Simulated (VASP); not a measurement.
# SrTe (Pm-3m) in VASP: settings compared

One crystal, SrTe, is run at these levels: PBE-EpsX, PBE; tasks: band structure, G0W0 quasiparticle levels.

Everything below comes from runs of VASP 6.6.1. Logs are shortened: lines on timing, memory, paths and dates and some standing lists are left out, and cuts for length are marked.

### 1 Starting point

It takes space group Pm-3m (No. 221, cubic). Conventional cell: a = 4.088 Å, b = 4.088 Å, c = 4.088 Å, α = 90.00°, β = 90.00°, γ = 90.00°. Around Te (site symmetry m-3m) lie 8 Sr at 3.54 Å. Sr (site symmetry m-3m) is surrounded by 8 Te at 3.54 Å.

The cell comes from a database or a generator and needn't be the stable form of this composition.

### 2 Band structure, PBE-EpsX

Input file POSCAR:

```
SrTe
1.0
    4.0879160000      0.0000000000      0.0000000000
    0.0000000000      4.0879160000      0.0000000000
    0.0000000000      0.0000000000      4.0879160000
Te Sr
1 1
Direct
    0.5000000000      0.5000000000      0.5000000000
    0.0000000000      0.0000000000      0.0000000000
```

Input file INCAR.step1:

```
PREC = Accurate ; ENCUT = 520
EDIFF = 1E-8 ; ISMEAR = 0
SIGMA = 0.02 ; LREAL = False
LASPH = True ; NELM = 60
ALGO = Normal ; ISIF = 2
LWAVE = False ; LCHARG = False
GGA = PE ; LEPSILON = True
```

Input file KPOINTS.step1:

```
Automatic mesh
0
G
  6 6 6
  0 0 0
```

Input file INCAR.step2:

```
PREC = Accurate ; ENCUT = 520
EDIFF = 1E-5 ; ISMEAR = 0
SIGMA = 0.02 ; LREAL = False
LASPH = True ; NELM = 60
ALGO = Normal ; ISIF = 2
LWAVE = True ; LCHARG = False
GGA = PE
```

Input file KPOINTS.step2:

```
Automatic mesh
0
Gamma
  4 4 4
```

Input file INCAR.step3:

```
PREC = Accurate ; ENCUT = 520
EDIFF = 1E-6 ; ISMEAR = 0
SIGMA = 0.02 ; LREAL = False
LASPH = True ; NELM = 60
ALGO = Normal ; ISIF = 2
LWAVE = False ; LCHARG = False
GGA = PE ; LHFCALC = True
AEXX = 0.1091 ; PRECFOCK = Fast
HFRCUT = -1 ; ISTART = 1
```

Input file KPOINTS.step3:

```
Automatic mesh
0
Gamma
  4 4 4
```

Input file KPOINTS_OPT:

```
path GXMGRX,MR
10
line-mode
reciprocal
 0.0000000000  0.0000000000  0.0000000000  G
 0.0000000000  0.5000000000  0.0000000000  X

 0.0000000000  0.5000000000  0.0000000000  X
 0.5000000000  0.5000000000  0.0000000000  M

 0.5000000000  0.5000000000  0.0000000000  M
 0.0000000000  0.0000000000  0.0000000000  G

 0.0000000000  0.0000000000  0.0000000000  G
 0.5000000000  0.5000000000  0.5000000000  R

 0.5000000000  0.5000000000  0.5000000000  R
 0.0000000000  0.5000000000  0.0000000000  X

 0.5000000000  0.5000000000  0.0000000000  M
 0.5000000000  0.5000000000  0.5000000000  R
```

Potentials or basis: VASP PAW PBE potentials, release 64 (Te, Sr_sv).

Run with:

```sh
cat potpaw_PBE.64/Te/POTCAR potpaw_PBE.64/Sr_sv/POTCAR > POTCAR
cp INCAR.step1 INCAR
cp KPOINTS.step1 KPOINTS
mpirun -np 1 vasp_std > vasp.out
cp INCAR.step2 INCAR
cp KPOINTS.step2 KPOINTS
mpirun -np 1 vasp_std > vasp.out
cp INCAR.step3 INCAR
cp KPOINTS.step3 KPOINTS
mpirun -np 1 vasp_std > vasp.out
```

OUTCAR:

```text
PREC = Accurate
   ENCUT = 520
   EDIFF = 1E-6
   ISMEAR = 0
   LREAL = False
   LASPH = True
   NELM = 60
   ISIF = 2
   GGA = PE
   LHFCALC = True
   AEXX = 0.1091
   PRECFOCK = Fast
   ISTART = 1

 ion  position               nearest neighbor table
   1  0.500  0.500  0.500-   2 3.54   2 3.54   2 3.54   2 3.54   2 3.54   2 3.54   2 3.54   2 3.54

   2  0.000  0.000  0.000-   1 3.54   1 3.54   1 3.54   1 3.54   1 3.54   1 3.54   1 3.54   1 3.54

  LATTYP: Found a simple cubic cell.
 ALAT       =     4.0879160000

  Lattice vectors:

 A1 = (   4.0879160000,   0.0000000000,   0.0000000000)
 A2 = (   0.0000000000,   4.0879160000,   0.0000000000)
 A3 = (   0.0000000000,   0.0000000000,   4.0879160000)

Analysis of symmetry for initial positions (statically):
=====================================================================
 Subroutine PRICEL returns:
 Original cell was already a primitive cell.

 Routine SETGRP: Setting up the symmetry group for a
 simple cubic supercell.

 Subroutine GETGRP returns: Found 48 space group operations
 (whereof 48 operations were pure point group operations)
 out of a pool of 48 trial point group operations.

The static configuration has the point symmetry O_h .

Analysis of symmetry for dynamics (positions and initial velocities):
=====================================================================
 Subroutine PRICEL returns:
 Original cell was already a primitive cell.

 Routine SETGRP: Setting up the symmetry group for a
 simple cubic supercell.

 Subroutine GETGRP returns: Found 48 space group operations
 (whereof 48 operations were pure point group operations)
 out of a pool of 48 trial point group operations.

The dynamic configuration has the point symmetry O_h .

 Subroutine INISYM returns: Found 48 space group operations
 (whereof 48 operations are pure point group operations),
 and found     1 'primitive' translations

----------------------------------------------------------------------------------------

                                     Primitive cell

  volume of cell :      68.3134

  direct lattice vectors                    reciprocal lattice vectors
     4.087916000  0.000000000  0.000000000     0.244623422  0.000000000  0.000000000
     0.000000000  4.087916000  0.000000000     0.000000000  0.244623422  0.000000000
     0.000000000  0.000000000  4.087916000     0.000000000  0.000000000  0.244623422

  length of vectors
     4.087916000  4.087916000  4.087916000     0.244623422  0.244623422  0.244623422

  position of ions in fractional coordinates (direct lattice)
     0.500000000  0.500000000  0.500000000
     0.000000000  0.000000000  0.000000000

  ion indices of the primitive-cell ions
   primitive index   ion index
                 1           1
                 2           2

----------------------------------------------------------------------------------------

 KPOINTS: Automatic mesh

Automatic generation of k-mesh.
 Grid dimensions read from file:
 generate k-points for:    4    4    4

 Generating k-lattice:

  Cartesian coordinates                     Fractional coordinates (reciprocal lattice)
     0.061155855  0.000000000  0.000000000     0.250000000  0.000000000  0.000000000
     0.000000000  0.061155855  0.000000000     0.000000000  0.250000000  0.000000000
     0.000000000  0.000000000  0.061155855     0.000000000  0.000000000  0.250000000

  Length of vectors
     0.061155855  0.061155855  0.061155855

  Shift w.r.t. Gamma in fractional coordinates (k-lattice)
     0.000000000  0.000000000  0.000000000

 Subroutine IBZKPT returns following result:
 ===========================================

 Found     10 irreducible k-points:

 Following reciprocal coordinates:
            Coordinates               Weight
  0.000000  0.000000  0.000000      1.000000
  0.250000  0.000000  0.000000      6.000000
  0.500000  0.000000  0.000000      3.000000
  0.250000  0.250000  0.000000     12.000000
  0.500000  0.250000  0.000000     12.000000
  0.500000  0.500000  0.000000      3.000000
  0.250000  0.250000  0.250000      8.000000
  0.500000  0.250000  0.250000     12.000000
  0.500000  0.500000  0.250000      6.000000
  0.500000  0.500000  0.500000      1.000000
   k-points           NKPTS =     10   k-points in BZ     NKDIM =     64   number of bands    NBANDS=     12
   number of dos      NEDOS =    301   number of ions     NIONS =      2
   total plane-waves  NPLWV =  27000
   dimension x,y,z NGX =    30 NGY =   30 NGZ =   30
   dimension x,y,z NGXF=    60 NGYF=   60 NGZF=   60
   ions per type =               1   1
   NGX,Y,Z   is equivalent  to a cutoff of  12.20, 12.20, 12.20 a.u.
   NGXF,Y,Z  is equivalent  to a cutoff of  24.40, 24.40, 24.40 a.u.
 SYSTEM =  unknown system
   PREC   = accura    normal or accurate (medium, high low for compatibility)
   ISTART =      1    job   : 0-new  1-cont  2-samecut
   ICHARG =      0    charge: 1-file 2-atom 10-const
   ISPIN  =      1    spin polarized calculation?
   LNONCOLLINEAR =      F non collinear calculations
   LSORBIT =      F    spin-orbit coupling
   LASPH  =      T    aspherical Exc in radial PAW
   ENCUT  =  520.0 eV  38.22 Ry    6.18 a.u.   7.60  7.60  7.60*2*pi/ulx,y,z
   NELM   =     60;   NELMIN=  2; NELMDL=  0     # of ELM steps
   EDIFF  = 0.1E-05   stopping-criterion for ELM
   LREAL  =      F    real-space projection
   EDIFFG = 0.1E-04   stopping-criterion for IOM
   NSW    =      0    number of steps for IOM
   IBRION =     -1    ionic relax: 0-MD 1-quasi-New 2-CG
   NFREE  =      0    steps in history (QN), initial steepest desc. (CG)
   ISIF   =      2    stress and relaxation
   ISYM   =      3    0-nonsym 1-usesym 2-fastsym
   POTIM  = 0.5000    time-step for ionic-motion
   TEBEG  =    0.0;   TEEND  =   0.0 temperature during run
   PSTRESS=    0.0 pullay stress
   NELECT =      16.0000    total number of electrons
   NUPDOWN=      -1.0000    fix difference up-down
   EMIN   =  10.00;   EMAX   =-10.00  energy-range for DOS
   EFERMI =   0.00;   METHOD = LEGACY
   ISMEAR =     0;   SIGMA  =   0.02  broadening in eV -4-tet -1-fermi 0-gaus
   EFERMI_NEDOS =   21; number of points for ismear=-14 and -15
   IALGO  =     38    algorithm
   IMIX   =      1    mixing-type and parameters
     AMIX     =   0.40;   BMIX     =  1.00
     AMIX_MAG =   1.60;   BMIX_MAG =  1.00
  volume/ion in A,a.u.               =      34.16       230.50
  Fermi-wavevector in a.u.,A,eV,Ry     =   1.009128  1.906975 13.855344  1.018339
  Thomas-Fermi vector in A             =   2.142037
   LORBIT       =      0    0 simple, 1 ext, 2 COOP (PROOUT), +10 PAW based schemes
   GGA     = PE    functional components
   LHFCALC =     T    Hartree Fock is set to
   PRECFOCK=fast      Normal, Fast or Accurate (Low or Medium for compatibility)
   ENCUT4O =  -1.0   cutoff for four orbital integrals eV
   NKREDX  =     1    reduce k-point grid by
   NKREDY  =     1    reduce k-point grid by
   NKREDZ  =     1    reduce k-point grid by
   AEXX    =    0.1091 exact exchange contribution
   HFSCREEN=    0.0000 screening length (either q_TF or 0.3 A-1)
   HFSCREENC=   0.0000 screening length for correlation (either q_TF or 0.3 A-1)
   ENCUTFOCK=  -1.0 apply spherical cutoff to Coloumb kernel
   IVDW    =     0    specifies the selected vdW correction
   LEPSILON=     F    determine dielectric tensor
   LRPA    =     F    only Hartree local field effects (RPA)
 non-spin polarized calculation
 Gauss-broadening in eV      SIGMA  =   0.02
  energy-cutoff  :      520.00
  volume of cell :       68.31
 maximum number of plane-waves:      1856
  NGX = 18; NGY = 18; NGZ = 18

 number of electron      16.0000000 magnetization

 Free energy of the ion-electron system (eV)
  ---------------------------------------------------
  ext. energy  EPLUGINS =         0.00000000
  ---------------------------------------------------
  free energy    TOTEN  =        -8.43731248 eV

  energy without entropy =       -8.43731248  energy(sigma->0) =       -8.43731248

 E-fermi :   4.4005     XC(G=0):  -8.1225

 val. band max:        4.2332944940   @ k =   0.5000   0.5000   0.0000
 cond. band min:       5.2433331543   @ k =   0.5000   0.5000   0.0000
 fundamental gap:      1.0100386602
 Fermi energy:         4.4004915714

 k-point     1 :       0.0000    0.0000    0.0000
  band No.  band energies     occupation
      1     -33.0452      2.00000
      2     -14.4068      2.00000
      3     -14.4068      2.00000
      4     -14.4068      2.00000
      5      -7.2894      2.00000
      6       3.4563      2.00000
      7       3.4563      2.00000
      8       3.4563      2.00000
      9       5.7277      0.00000
     10       5.7277      0.00000
     11       6.4886      0.00000
     12       9.5634      0.00000

 k-point     2 :       0.2500    0.0000    0.0000
  band No.  band energies     occupation
      1     -33.0405      2.00000
      2     -14.5112      2.00000
      3     -14.3966      2.00000
      4     -14.3966      2.00000
      5      -6.9638      2.00000
      6       1.1249      2.00000
      7       3.3490      2.00000
      8       3.3490      2.00000
      9       6.1218      0.00000
     10       7.0400      0.00000
     11       8.7748      0.00000
     12       9.8145      0.00000

 k-point     3 :       0.5000    0.0000    0.0000
  band No.  band energies     occupation
      1     -33.0360      2.00000
      2     -14.6118      2.00000
      3     -14.3858      2.00000
      4     -14.3858      2.00000
      5      -6.5759      2.00000
      6      -0.2466      2.00000
      7       3.2291      2.00000
      8       3.2291      2.00000
      9       6.7200      0.00000
     10       8.9558      0.00000
     11       9.7677      0.00000
     12       9.9466      0.00000
[... 76 lines left out ...]
 k-point     9 :       0.5000    0.5000    0.2500
  band No.  band energies     occupation
      1     -33.0228      2.00000
      2     -14.5445      2.00000
      3     -14.5445      2.00000
      4     -14.4496      2.00000
      5      -6.1422      2.00000
      6       0.9586      2.00000
      7       0.9586      2.00000
      8       2.1118      2.00000
      9       6.3113      0.00000
     10       7.9761      0.00000
     11       7.9761      0.00000
     12      10.1313      0.00000

 k-point    10 :       0.5000    0.5000    0.5000
  band No.  band energies     occupation
      1     -33.0186      2.00000
      2     -14.5273      2.00000
      3     -14.5273      2.00000
      4     -14.5273      2.00000
      5      -5.8572      2.00000
      6       0.8111      2.00000
      7       0.8111      2.00000
      8       0.8111      2.00000
      9       8.1372      0.00000
     10       8.1372      0.00000
     11       8.1372      0.00000
     12      11.2387      0.00000

------------------------ aborting loop because EDIFF is reached ----------------------------------------

  FORCE on cell =-STRESS in cart. coord.  units (eV):
  Direction    XX          YY          ZZ          XY          YZ          ZX
  --------------------------------------------------------------------------------------
  -------------------------------------------------------------------------------------
  Total       -0.0089963     -0.0089963     -0.0089963     -0.0000000      0.0000000     -0.0000000
  in kB       -0.2109942     -0.2109942     -0.2109942     -0.0000000      0.0000000     -0.0000000
  external PRESSURE =      -0.2109942 kB  Pullay stress =       0.0000000 kB

 VOLUME and BASIS-vectors are now :
 -----------------------------------------------------------------------------
  energy-cutoff  :      520.00
  volume of cell :       68.31
      direct lattice vectors                 reciprocal lattice vectors
     4.087916000  0.000000000  0.000000000     0.244623422  0.000000000  0.000000000
     0.000000000  4.087916000  0.000000000     0.000000000  0.244623422  0.000000000
     0.000000000  0.000000000  4.087916000     0.000000000  0.000000000  0.244623422

 POSITION                                       TOTAL-FORCE (eV/Angst)
 -----------------------------------------------------------------------------------
      2.04396      2.04396      2.04396         0.000000      0.000000      0.000000
      0.00000      0.00000      0.00000         0.000000      0.000000      0.000000
 -----------------------------------------------------------------------------------
    total drift:                               -0.000000     -0.000000     -0.000000

  FREE ENERGIE OF THE ION-ELECTRON SYSTEM (eV)
  ---------------------------------------------------
  free  energy   TOTEN  =        -8.4373124818 eV

  energy  without entropy=       -8.4373124818  energy(sigma->0) =       -8.43731248
```

It took 13 min on 1 thread of Intel Xeon Platinum 8488C (Sapphire Rapids), shared host; peak memory 0.25 GiB.

Results:

```yaml
Free_energy: -8.4373 eV
Pressure: 0.0 GPa
Band_gap_on_the_k_mesh: 1.01 eV, direct
Band_gap_along_the_path: 1.01 eV, direct
```

Levels at the corners of the path, in eV from the valence-band top:
| point | band 5 | band 6 | band 7 | band 8 | band 9 | band 10 | band 11 | band 12 |
| --- | --- | --- | --- | --- | --- | --- | --- | --- |
| Γ | -11.52 | -0.78 | -0.78 | -0.78 | 1.49 | 1.49 | 2.25 | 5.33 |
| X | -10.81 | -4.48 | -1.00 | -1.00 | 2.49 | 4.72 | 5.54 | 5.71 |
| X | -10.81 | -4.48 | -1.00 | -1.00 | 2.49 | 4.72 | 5.53 | 5.72 |
| M | -10.61 | -3.13 | -3.13 | 0.00 | 1.01 | 3.46 | 3.69 | 3.69 |
| M | -10.61 | -3.13 | -3.13 | 0.00 | 1.01 | 3.46 | 3.69 | 3.69 |
| Γ | -11.52 | -0.78 | -0.78 | -0.78 | 1.49 | 1.49 | 2.25 | 5.33 |
| Γ | -11.52 | -0.78 | -0.78 | -0.78 | 1.49 | 1.49 | 2.25 | 5.33 |
| R | -10.09 | -3.42 | -3.42 | -3.42 | 3.90 | 3.90 | 3.90 | 7.01 |
| R | -10.09 | -3.42 | -3.42 | -3.42 | 3.90 | 3.90 | 3.90 | 7.04 |
| X | -10.81 | -4.48 | -1.00 | -1.00 | 2.49 | 4.72 | 5.53 | 5.72 |
| M | -10.61 | -3.13 | -3.13 | 0.00 | 1.01 | 3.46 | 3.69 | 3.69 |
| R | -10.09 | -3.42 | -3.42 | -3.42 | 3.90 | 3.90 | 3.90 | 7.09 |

Caveat: the PAW data sets were made with another functional, which shifts forces and pressure a little; spin-orbit coupling is left out, which moves the levels of the heavy elements.

(Continued in part 2 of 2.)
